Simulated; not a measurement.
TiAl: a jump of B

These are results of DFT PBE, scalar-relativistic, plane waves, PAW, not measurements. Run with 420 eV cutoff, 4×4×4 k-mesh, shifted by half a step, Gaussian smearing of 0.10 eV, no spin polarisation.

Host crystal, relaxed:

```cif
data_structure
_symmetry_space_group_name_H-M 'P 1'
_symmetry_Int_Tables_number 1
_cell_length_a 2.8216
_cell_length_b 2.8216
_cell_length_c 4.0783
_cell_angle_alpha 90.000
_cell_angle_beta 90.000
_cell_angle_gamma 90.000
_cell_volume 32.47
loop_
_atom_site_label
_atom_site_type_symbol
_atom_site_fract_x
_atom_site_fract_y
_atom_site_fract_z
_atom_site_occupancy
Ti1 Ti 0.50000 0.50000 0.50000 1
Al1 Al 0.00000 0.00000 0.00000 1
```

In a supercell of 16 host sites, interstitial B hops to an equivalent place, moving 2.82 Å between the relaxed ends. Climbing-image nudged elastic band at fixed cell with images 0 (start) to 6 (end), the path measured over all atoms, converged to 0.05 eV/Å; the order of the saddle wasn't checked, and the small cell leaves errors of about a tenth of an eV. At the top the atom squeezes straight between two others, where symmetry can hold a band on a ridge, so a bent path, such as one by way of a neighbouring hole, may have a much lower barrier.

Supercell rows in host cell vectors: 2 0 1; 0 -2 -1; 0 2 -1. B was set at (0.000, 0.000, 0.500) of the host cell.

At the relaxed start B has 2 Al at 2.09 Å, 2 Ti at 2.10 Å, 2 Ti at 2.11 Å.

Q: How high is the barrier, and where does the atom pass?

A: 3.25 eV at image 3, where B has 2 Ti at 1.98 Å, 4 Al at 2.33 Å.

Cost: 1 run of about 22 core-minutes, on Intel Xeon Platinum 8488C (Sapphire Rapids) (shared hosts).